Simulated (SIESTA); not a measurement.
Runs of SIESTA 5.4.2 on AgI. The structure is cubic, space group F-43m (No. 216). Conventional cell: a = 6.473 Å, b = 6.473 Å, c = 6.473 Å, α = 90.00°, β = 90.00°, γ = 90.00°. Around I (site symmetry -43m) lie 4 Ag at 2.80 Å. Ag (site symmetry -43m) is surrounded by 4 I at 2.80 Å. Measurements of this composition are mostly on another form, of space group No. 229.

```csv
task,level,potentials or basis,broadening (eV),window to (eV),optical mesh offset,gap on the mesh (eV),pressure (GPa)
band structure,PBE,"PseudoDojo 0.4 standard (PBE files), DZP (energy shift 0.003 Ry; two zetas on semicore shells)",-,-,-,1.76,2.8
band structure,LDA,"PseudoDojo 0.4 standard (LDA files), DZP (energy shift 0.003 Ry; two zetas on semicore shells)",-,-,-,(a),-1.6
optical spectrum,PBE,"PseudoDojo 0.4 standard (PBE files), DZP (energy shift 0.003 Ry; two zetas on semicore shells)",0.3 eV,40 eV,true,1.76,2.8
band structure,PBEsol,"PseudoDojo 0.4 standard (PBEsol files), DZP (energy shift 0.003 Ry; two zetas on semicore shells)",-,-,-,1.61,0.2
```

Alike in all rows: no spin polarisation; cell as given; k mesh 7 × 7 × 7; smearing fermi-dirac 0.05 eV; grid cutoff 800 Ry; energy shift 0.003 Ry.

**Question.** Estimate the missing entries.

**Answer.** (a) 1.45.

Caveats: short orbitals over semicore shells can move pressures by several GPa; spin-orbit coupling is left out, which moves the levels of the heavy elements; the basis of atomic orbitals isn't converged, which shifts pressures, moduli and gaps; the basis holds too few empty states to meet the f-sum rule, so the spectrum is short of weight at high energy (some runs); spectra need much finer meshes, so this one isn't converged (some runs); independent-particle spectra lack excitons (some runs); an odd mesh through Γ misses points on the zone boundary, where band edges often lie (some runs).

A k mesh can miss the band edges, and the runs leave out spin-orbit coupling on Ag, I.

Cost: 4 timed runs behind this (inputs of 2 atoms) needed 20 to 40 s of wall time each, on one thread of Arm Neoverse V1. Among them: LDA band structure, 20 s; PBEsol band structure, 23 s; PBE band structure, 23 s. Launch command of the longest: `siesta AgI.fdf > AgI.out 2>&1`. This isn't a like-for-like benchmark. The hosts were shared with other jobs, which can slow a run.
